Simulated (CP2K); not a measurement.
The system is AgO.

```
Ag O
1.0
     3.40543    0.00000    0.00000
     1.70271    2.94919    0.00000
     1.70271    0.98306    2.78052
Ag O
1 1
Direct
  0.00000 0.00000 0.00000
  0.75000 0.75000 0.75000
```

```yaml
Program: CP2K 2026.2
Task: single point
Functional: PBE
Potentials_or_basis: POTENTIAL_UZH Ag GTH-PBE-q11, O GTH-PBE-q6; TZVP-MOLOPT-PBE-GTH basis
Density_cutoff: 8163 eV
k_mesh: 10 × 10 × 10
Occupations: fermi-dirac, width 0.05 eV
Spin: no spin polarisation
```

On this cell: pressure 18.9 GPa; largest force zero by symmetry; band gap on the k mesh none (metal or under the smearing width).

The same run follows on a disturbed copy (atoms moved at random, drawn with an rms of 0.05 Å):

```
CELL_PARAMETERS angstrom
3.40543 0.00000 0.00000
1.70271 2.94919 0.00000
1.70271 0.98306 2.78052
ATOMIC_POSITIONS crystal
Ag 0.01559 0.98792 0.98728
O 0.74826 0.74393 0.74886
```

**Question.** What does the disturbed cell give?

**Answer.** The energy (extrapolated to zero smearing) moves by +3.6 meV/atom; pressure 19.1 GPa; largest force 0.331 eV/Å; band gap on the k mesh none (metal or under the smearing width).

Forces in eV/Å, atoms in the order of the input:
```
Ag  -0.222  0.182  0.165
O    0.222 -0.183 -0.165
```

Stress tensor (GPa, compression positive):
```
21.73 -1.74 -1.21
-1.74 18.59  1.06
-1.21  1.06 16.89
```

Caveats: the basis of atomic orbitals isn't converged, which shifts pressures, moduli and gaps; an odd number of electrons without spin polarisation forces a metal; a magnetic or distorted state may lie lower; so large a pressure means that the cell lies far from this level's equilibrium, or that cutoff or potentials fall short (some runs).

Of two timed runs behind this (PBE single point; inputs of 2 atoms), the shorter needed 86 s of wall time and the longer 2.3 min, on one thread of Arm Neoverse V2. Launch command: `OMP_NUM_THREADS=1 cp2k.psmp -i ago_scf.inp -o ago_scf.out`. The hosts were shared, so the times are rough.
